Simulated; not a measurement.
# TiNi (P2_1/m): equation of state

How stiff is TiNi in PBEsol, and what volume does it want? The cell is scaled to several volumes.

Program: an electronic-structure code. These are calculated values, not measurements. Logs are shortened: lines on timing, memory, paths and dates and some standing lists are left out, and cuts for length are marked.

## Step 1: Starting point

It takes space group P2_1/m (No. 11, monoclinic). The conventional cell has a = 2.884 Å, b = 4.106 Å, c = 4.667 Å, α = 90.00°, β = 97.94°, γ = 90.00°. Ni (site symmetry m) has 7 Ti at 2.51 to 2.62 Å and 4 Ni at 2.61 to 2.88 Å as nearest neighbours. Ti (site symmetry m) is surrounded by 7 Ni at 2.51 to 2.62 Å and 2 Ti at 2.88 Å.

## Step 2: Equation of state, PBEsol, collinear spin, ferromagnetic start

Potentials or basis: all-electron LAPW, scalar-relativistic.

No new run: the results of the series are fitted here.

What came out:

* Equilibrium volume: 13.20 Å³/atom
* Bulk modulus at fixed shape and positions: 177 GPa
* Pressure derivative of the bulk modulus: 4.3

Energy against volume, from the lowest point:
```csv
volume (Å³/atom),energy (meV/atom)
12.863,4.83
13.137,0.00
13.411,1.59
13.684,8.93
13.958,21.43
14.232,38.56
14.505,59.83
```

Caveat: the cell was scaled at fixed shape and fractional positions, which overstates the stiffness of a crystal with free parameters, most of all of layers and chains; the starting moments weren't kept.

Timing: the PBEsol equation of state behind this (4 atoms in its input) took 5.6 min of wall time on 4 threads of Arm Neoverse V2. The host was shared with other jobs. The program was a development build.
